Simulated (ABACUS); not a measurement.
Crystal: TePd.

```
Te Pd
1.0
     4.15210    0.00000    0.00000
    -2.07605    3.59582    0.00000
     0.00000    0.00000    5.67190
Te Pd
2 2
Direct
  0.66667 0.33333 0.75000
  0.33333 0.66667 0.25000
  0.00000 0.00000 0.50000
  0.00000 0.00000 0.00000
```

```yaml
Program: ABACUS 3.10.1
Task: single point
Functional: PBEsol
Potentials_or_basis: PseudoDojo NC SR 0.4.1 PBEsol standard
Cutoff: 1129 eV
Density_cutoff: 4517 eV
Basis: plane waves
k_mesh: 7 × 7 × 5
Occupations: fermi-dirac, width 0.05 eV
Spin: no spin polarisation
```

On this cell: pressure -0.3 GPa; largest force under 0.003 eV/Å; band gap on the k mesh none (metal or under the smearing width).

The same run follows on a disturbed copy (atoms moved at random, drawn with an rms of 0.05 Å):

```
CELL_PARAMETERS angstrom
4.15210 0.00000 0.00000
-2.07605 3.59582 0.00000
0.00000 0.00000 5.67190
ATOMIC_POSITIONS crystal
Te 0.66944 0.33727 0.74893
Te 0.33547 0.66746 0.24351
Pd 0.01528 0.01172 0.50876
Pd 0.98641 0.00465 0.00052
```

Task: What does the disturbed cell give?

Result: The energy (extrapolated to zero smearing) moves by +6.5 meV/atom; pressure -0.1 GPa; largest force 0.437 eV/Å; band gap on the k mesh none (metal or under the smearing width).

Forces in eV/Å, atoms in the order of the input:
```
Te  -0.038  0.081  0.032
Te  -0.130  0.079  0.251
Pd  -0.060 -0.108 -0.419
Pd   0.228 -0.052  0.136
```

Stress tensor (GPa, compression positive):
```
 0.32  0.19  0.01
 0.19  0.16 -0.01
 0.01 -0.01 -0.77
```

Caveats: this set's palladium file may shift the pressure by some GPa.

Of two timed runs behind this (PBEsol single point; inputs of 4 atoms), the shorter took 34 s of wall time and the longer 2.9 min, on 4 MPI ranks of Intel Xeon 6975P-C (Granite Rapids). Launch command: `OMP_NUM_THREADS=1 mpirun -np 4 abacus > log`. The hosts were shared with other jobs.
